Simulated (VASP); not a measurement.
# FeSi2 (Linzhiite) (P4/mmm) in VASP: settings compared, part 2 of 2

VASP 6.6.1. The steps go on from the part before.

## (5) Relaxation of cell and atoms, AM05

This run uses another cell than the first one, of 12.14 Å³/atom, 0.986 times its volume.

The input, INCAR:

```
  PREC = Accurate
  ENCUT = 600
  EDIFF = 1E-7
  ISMEAR = 1
  SIGMA = 0.1
  LREAL = False
  LASPH = True
  NELM = 80
  ALGO = Normal
  ISIF = 3
  LWAVE = False
  LCHARG = False
  GGA = AM
  IBRION = 2
  NSW = 90
  EDIFFG = -0.005
```

The input, KPOINTS:

```
regular mesh
0
Gamma
  14 14 8
```

The input, POSCAR:

```
FeSi2                                   
1.0
    2.6698270510     -0.0000000000     -0.0000000000
   -0.0000000000      2.6698270510      0.0000000000
   -0.0000000000      0.0000000000      5.1080460589
  Fe              Si            
     1     2
Direct
     1.0000000000000000    1.0000000000000000    1.0000000000000000
     0.5000000000000000    0.5000000000000000    0.2721410609121757
     0.5000000000000000    0.5000000000000000    0.7278589390878243
```

Potentials or basis: VASP PAW PBE potentials, release 64 (Fe, Si).

The run is started by

```bash
$ cat potpaw_PBE.64/Fe/POTCAR potpaw_PBE.64/Si/POTCAR > POTCAR
$ mpirun -np 1 vasp_std > vasp.out
```

OUTCAR:

```text
PREC = Accurate
   ENCUT = 600
   EDIFF = 1E-7
   ISMEAR = 1
   LREAL = False
   LASPH = True
   NELM = 80
   ISIF = 3
   GGA = AM
   IBRION = 2
   NSW = 90
   EDIFFG = -0.005

 ion  position               nearest neighbor table
   1  0.000  0.000  0.000-   2 2.34   3 2.34   2 2.34   3 2.34   2 2.34   3 2.34   2 2.34   3 2.34

   2  0.500  0.500  0.272-   3 2.33   1 2.34   1 2.34   1 2.34   1 2.34   3 2.78
   3  0.500  0.500  0.728-   2 2.33   1 2.34   1 2.34   1 2.34   1 2.34   2 2.78

  LATTYP: Found a simple tetragonal cell.
 ALAT       =     2.6698270510
 C/A-ratio  =     1.9132497953

  Lattice vectors:

 A1 = (   2.6698270510,   0.0000000000,   0.0000000000)
 A2 = (   0.0000000000,   2.6698270510,   0.0000000000)
 A3 = (   0.0000000000,   0.0000000000,   5.1080460589)

Analysis of symmetry for initial positions (statically):
=====================================================================
 Subroutine PRICEL returns:
 Original cell was already a primitive cell.

 Routine SETGRP: Setting up the symmetry group for a
 simple tetragonal supercell.

 Subroutine GETGRP returns: Found 16 space group operations
 (whereof 16 operations were pure point group operations)
 out of a pool of 16 trial point group operations.

The static configuration has the point symmetry D_4h.

Analysis of symmetry for dynamics (positions and initial velocities):
=====================================================================
 Subroutine PRICEL returns:
 Original cell was already a primitive cell.

 Routine SETGRP: Setting up the symmetry group for a
 simple tetragonal supercell.

 Subroutine GETGRP returns: Found 16 space group operations
 (whereof 16 operations were pure point group operations)
 out of a pool of 16 trial point group operations.

The dynamic configuration has the point symmetry D_4h.

 Subroutine INISYM returns: Found 16 space group operations
 (whereof 16 operations are pure point group operations),
 and found     1 'primitive' translations

----------------------------------------------------------------------------------------

                                     Primitive cell

  volume of cell :      36.4100

  direct lattice vectors                    reciprocal lattice vectors
     2.669827051  0.000000000  0.000000000     0.374556097  0.000000000  0.000000000
     0.000000000  2.669827051  0.000000000     0.000000000  0.374556097  0.000000000
     0.000000000  0.000000000  5.108046059     0.000000000  0.000000000  0.195769574

  length of vectors
     2.669827051  2.669827051  5.108046059     0.374556097  0.374556097  0.195769574

  position of ions in fractional coordinates (direct lattice)
     0.000000000  0.000000000  0.000000000
     0.500000000  0.500000000  0.272141061
     0.500000000  0.500000000  0.727858939

  ion indices of the primitive-cell ions
   primitive index   ion index
                 1           1
                 2           2
[... 120 lines left out ...]
  ext. energy  EPLUGINS =         0.00000000
  ---------------------------------------------------
  free energy    TOTEN  =       -21.54654185 eV

  energy without entropy =      -21.54650452  energy(sigma->0) =      -21.54652941

------------------------ aborting loop because EDIFF is reached ----------------------------------------

  FORCE on cell =-STRESS in cart. coord.  units (eV):
  Direction    XX          YY          ZZ          XY          YZ          ZX
  --------------------------------------------------------------------------------------
  -------------------------------------------------------------------------------------
  Total        0.0104276      0.0104276     -0.0160129      0.0000000      0.0000000     -0.0000000
  in kB        0.4588552      0.4588552     -0.7046283      0.0000000      0.0000000     -0.0000000
  external PRESSURE =       0.0710274 kB  Pullay stress =       0.0000000 kB

 VOLUME and BASIS-vectors are now :
 -----------------------------------------------------------------------------
  energy-cutoff  :      600.00
  volume of cell :       36.41
      direct lattice vectors                 reciprocal lattice vectors
     2.669827051  0.000000000  0.000000000     0.374556097  0.000000000  0.000000000
     0.000000000  2.669827051  0.000000000     0.000000000  0.374556097  0.000000000
     0.000000000  0.000000000  5.108046059     0.000000000  0.000000000  0.195769574

 POSITION                                       TOTAL-FORCE (eV/Angst)
 -----------------------------------------------------------------------------------
      0.00000      0.00000      0.00000         0.000000      0.000000      0.000000
      1.33491      1.33491      1.39011         0.000000     -0.000000      0.003114
      1.33491      1.33491      3.71794        -0.000000      0.000000     -0.003114
 -----------------------------------------------------------------------------------
    total drift:                               -0.000000      0.000000      0.000000

  FREE ENERGIE OF THE ION-ELECTRON SYSTEM (eV)
  ---------------------------------------------------
  free  energy   TOTEN  =       -21.5465418533 eV

  energy  without entropy=      -21.5465045229  energy(sigma->0) =      -21.54652941

--------------------------------------- Ionic step        2  -------------------------------------------

 number of electron      15.9999998 magnetization

 Free energy of the ion-electron system (eV)
  ---------------------------------------------------
  ext. energy  EPLUGINS =         0.00000000
  ---------------------------------------------------
  free energy    TOTEN  =       -21.54654383 eV

  energy without entropy =      -21.54651156  energy(sigma->0) =      -21.54653307

 E-fermi :  10.1065     XC(G=0): -12.1587

 val. band max:       10.0814257041   @ k =   0.5000   0.2857   0.0000
 cond. band min:      10.1074676424   @ k =   0.4286   0.4286   0.0000
 fundamental gap:      0.0260419383
 Fermi energy:        10.1065247549

 k-point     1 :       0.0000    0.0000    0.0000
  band No.  band energies     occupation
      1      -3.9479      2.00000
      2       0.8799      2.00000
      3       2.0210      2.00000
      4       6.4530      2.00000
      5       8.4001      2.00000
      6       8.5959      2.00000
      7       8.5959      2.00000
      8       9.5066      2.00000
      9      14.7911      0.00000
     10      14.7911      0.00000
     11      16.6489      0.00000
     12      17.2346      0.00000
[... 331 lines left out ...]
 k-point    24 :       0.3571    0.2143    0.0000
  band No.  band energies     occupation
      1      -0.6075      2.00000
      2       3.1210      2.00000
      3       4.4743      2.00000
      4       5.0887      2.00000
      5       6.4318      2.00000
      6       7.7527      2.00000
      7       8.0528      2.00000
      8       9.5619      2.00000
      9      10.0792      1.44391
     10      12.7589      0.00000
     11      12.8585      0.00000
     12      14.1951      0.00000

 [... further k-points ...]

------------------------ aborting loop because EDIFF is reached ----------------------------------------

  FORCE on cell =-STRESS in cart. coord.  units (eV):
  Direction    XX          YY          ZZ          XY          YZ          ZX
  --------------------------------------------------------------------------------------
  -------------------------------------------------------------------------------------
  Total       -0.0006953     -0.0006953      0.0105637      0.0000000      0.0000000     -0.0000000
  in kB       -0.0305939     -0.0305939      0.4648041      0.0000000      0.0000000     -0.0000000
  external PRESSURE =       0.1345387 kB  Pullay stress =       0.0000000 kB

 VOLUME and BASIS-vectors are now :
 -----------------------------------------------------------------------------
  energy-cutoff  :      600.00
  volume of cell :       36.41
      direct lattice vectors                 reciprocal lattice vectors
     2.670274743  0.000000000 -0.000000000     0.374493300  0.000000000  0.000000000
     0.000000000  2.670274743  0.000000000     0.000000000  0.374493300  0.000000000
     0.000000000  0.000000000  5.106730727     0.000000000  0.000000000  0.195819998

 POSITION                                       TOTAL-FORCE (eV/Angst)
 -----------------------------------------------------------------------------------
      0.00000      0.00000     -0.00000         0.000000     -0.000000     -0.000000
      1.33514      1.33514      1.38990         0.000000      0.000000     -0.004908
      1.33514      1.33514      3.71683         0.000000     -0.000000      0.004908
 -----------------------------------------------------------------------------------
    total drift:                               -0.000000      0.000000      0.000000

  FREE ENERGIE OF THE ION-ELECTRON SYSTEM (eV)
  ---------------------------------------------------
  free  energy   TOTEN  =       -21.5465438332 eV

  energy  without entropy=      -21.5465115583  energy(sigma->0) =      -21.54653307

 reached required accuracy - stopping structural energy minimisation
```

Wall time 52 s (1 thread of Intel Xeon 6975P-C (Granite Rapids), shared host); peak memory 0.24 GiB.

Results:

```yaml
Free_energy: -21.5465 eV
Energy_gained_by_relaxing: 0.0 meV/atom
Ionic_steps: 2
Pressure_after_relaxing: 0.0 GPa
Largest_force_after_relaxing: 0.005 eV/Å
Band_gap_on_the_k_mesh: none (metal or under the smearing width)
```

Forces in eV/Å, atoms in the order of the input:
```
Fe   0.000  0.000  0.000
Si   0.000  0.000 -0.005
Si   0.000  0.000  0.005
```

Final structure:
```
CELL_PARAMETERS angstrom
2.67027 0.00000 0.00000
0.00000 2.67027 0.00000
0.00000 0.00000 5.10673
ATOMIC_POSITIONS crystal
Fe 0.00000 0.00000 0.00000
Si 0.50000 0.50000 0.27217
Si 0.50000 0.50000 0.72783
```

Levels at points of the mesh, in eV from the Fermi level:
```csv
k point,band 5,band 6,band 7,band 8,band 9,band 10,band 11,band 12
"(0.00, 0.00, 0.00)",-1.71,-1.51,-1.51,-0.60,4.68,4.68,6.54,7.13
"(0.50, 0.00, 0.00)",-3.87,-3.26,-2.06,-1.09,0.09,1.53,2.29,7.95
"(0.50, 0.50, 0.00)",-4.48,-3.22,-2.32,0.18,0.67,2.59,2.94,2.94
"(0.00, 0.00, 0.50)",-2.41,-1.56,-1.56,-0.60,2.53,5.87,5.87,6.34
"(0.50, 0.00, 0.50)",-3.22,-2.50,-2.06,-1.11,0.62,2.41,4.86,4.95
"(0.50, 0.50, 0.50)",-3.29,-3.29,-1.84,0.18,0.34,0.34,1.06,3.01
```

Caveat: the PAW data sets were made with another functional, which shifts forces and pressure a little.

## (6) Relaxation of cell and atoms, PBE+D3(BJ)

The input, INCAR:

```
SYSTEM = FeSi2
PREC = Accurate ; ENCUT = 600
EDIFF = 1E-6 ; ISMEAR = 1
SIGMA = 0.1 ; LREAL = .False.
LASPH = .True. ; NELM = 80
ALGO = Normal ; ISIF = 3
LWAVE = .False. ; LCHARG = .False.
GGA = PE ; IVDW = 12
IBRION = 2 ; NSW = 90
EDIFFG = -0.01
```

The input, KPOINTS:

```
Automatic mesh
0
Gamma
  14 14 8
  0 0 0
```

The input, POSCAR:

```
FeSi2
1.0
    2.6840000000      0.0000000000      0.0000000000
    0.0000000000      2.6840000000      0.0000000000
    0.0000000000      0.0000000000      5.1280000000
Fe Si
1 2
Direct
    0.0000000000      0.0000000000      0.0000000000
    0.5000000000      0.5000000000      0.2700000000
    0.5000000000      0.5000000000      0.7300000000
```

Potentials or basis: VASP PAW PBE potentials, release 64 (Fe, Si).

The run is started by

```bash
$ cat potpaw_PBE.64/Fe/POTCAR potpaw_PBE.64/Si/POTCAR > POTCAR
$ mpirun -np 1 vasp_std > vasp.out
```

It took 2.7 min on 1 thread of Intel Xeon Platinum 8488C (Sapphire Rapids), shared host; peak memory 0.26 GiB.

It converged, with:

```
Free energy                            : -21.5814 eV
Relaxed volume                         : 12.13 Å³/atom
Relaxed cell                           : a = 2.671 Å, b = 2.671 Å, c = 5.101 Å, α = 90.00°, β = 90.00°, γ = 90.00°
Space group after relaxing (to 0.05 Å) : P4/mmm (No. 123)
Energy gained by relaxing              : 4.5 meV/atom
Ionic steps                            : 8
Pressure after relaxing                : 0.0 GPa
Band gap on the k mesh                 : none (metal or under the smearing width)
Dispersion energy per atom             : -0.451 eV
```

The path:
```
step  energy change (eV)  largest force (eV/Å)  pressure (GPa)  volume (Å³)
   1              0.0000                0.5098           -2.34        36.94
   2             -0.0068                0.2618            2.30        35.99
   3             -0.0129                0.0787            0.30        36.36
   4             -0.0129                0.0685            0.36        36.35
   5             -0.0135                0.0572           -0.32        36.44
   6             -0.0135                0.0260           -0.15        36.42
   7             -0.0136                0.0167            0.05        36.37
   8             -0.0136                0.0017           -0.01        36.39
```

Final structure:
```
Fe Si
1.0
     2.67083    0.00000    0.00000
     0.00000    2.67083    0.00000
     0.00000    0.00000    5.10091
Fe Si
1 2
Direct
  0.00000 0.00000 0.00000
  0.50000 0.50000 0.27347
  0.50000 0.50000 0.72653
```

Levels at points of the mesh, in eV from the Fermi level:
```
           k point  band 5  band 6  band 7  band 8  band 9  band 10  band 11  band 12
(0.00, 0.00, 0.00)   -1.72   -1.53   -1.53   -0.66    4.63     4.63     6.57     7.08
(0.50, 0.00, 0.00)   -3.88   -3.22   -2.10   -1.11    0.09     1.47     2.31     7.90
(0.50, 0.50, 0.00)   -4.51   -3.40   -2.30    0.21    0.54     2.60     2.95     2.95
(0.00, 0.00, 0.50)   -2.49   -1.58   -1.58   -0.66    2.54     5.85     5.85     6.30
(0.50, 0.00, 0.50)   -3.29   -2.47   -2.09   -1.12    0.63     2.44     4.84     4.87
(0.50, 0.50, 0.50)   -3.29   -3.29   -1.83    0.21    0.28     0.28     1.09     2.90
```

Caveat: pairwise dispersion overbinds metals, which lowers pressure and volume.

## (7) Summary

```csv
level,gap on the mesh (eV),pressure (GPa),relaxed volume (Å³/atom)
r2SCAN,none,0.0,12.23
AM05,none,0.0,12.14
PBE+D3(BJ),none,0.0,12.13
```

Alike in all rows: task relaxation of cell and atoms; potentials or basis VASP PAW PBE potentials, release 64 (Fe, Si); no spin polarisation; cell relaxed; k mesh 14 × 14 × 8; cutoff (eV) 600; smearing methfessel-paxton 0.1 eV.

Caveats: the PAW data sets were made with another functional, which shifts forces and pressure a little (some runs); pairwise dispersion overbinds metals, which lowers pressure and volume (some runs).

Total energies depend on the potentials used, so only differences within one code and one set of settings carry meaning.
